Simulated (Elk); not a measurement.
**TaRu: a single-point run**

Wanted: a converged single-point run for TaRu, and a check of what comes out.

Program: Elk 11.2.3 (patched build). Level of theory: DFT, PBEsol, all-electron APW+lo, Dirac cores, scalar-relativistic bands; ground state. These are calculated values, not measurements.

## Step 1: Starting point

Symmetry: P4/mmm, No. 123, tetragonal system. Conventional cell: a = 3.053 Å, b = 3.053 Å, c = 3.389 Å, α = 90.00°, β = 90.00°, γ = 90.00°. Around Ta (site symmetry 4/mmm) lie 8 Ru at 2.74 Å and 4 Ta at 3.05 Å. Ru (site symmetry 4/mmm) has 8 Ta at 2.74 Å and 4 Ru at 3.05 Å as nearest neighbours.

Structure file:

```
Ta Ru
1.0
     3.05300    0.00000    0.00000
     0.00000    3.05300    0.00000
     0.00000    0.00000    3.38900
Ta Ru
1 1
Direct
  0.50000 0.50000 0.50000
  0.00000 0.00000 0.00000
```

## Step 2: The run

The input, elk.in:

```
tasks
  0

xctype
  22

rgkmax
  high

gmaxvr
  14.0

lmaxapw
  9

lmaxo
  7

lmaxi
  2

nrmtscf
  1.5

lradstp
  4

nempty
  5

epspot
  1e-06

epsengy
  0.0001

maxscl
  60

swidth
  0.001

sppath
  './'

avec
  5.76933385848 0.00000000000 0.00000000000
  0.00000000000 5.76933385848 0.00000000000
  0.00000000000 0.00000000000 6.40428183636

atoms
  2
  'Ta.in'
  1
  0.500000000000 0.500000000000 0.500000000000   0.000 0.000 0.000
  'Ru.in'
  1
  0.000000000000 0.000000000000 0.000000000000   0.000 0.000 0.000

ngridk
  10 10 8
```

The run is started by

```sh
OMP_NUM_THREADS=1 elk
```

Q: Will this input give a usable result? If not, why, and what should change?

Nothing was computed: the input was turned down at the start. It says: «Error(readinput): error reading from elk.in Problem occurred in 'rgkmax' block Check input convention in manual»

The parser can't turn the typed value into what the key holds.

In general: type the value in the form the key wants.
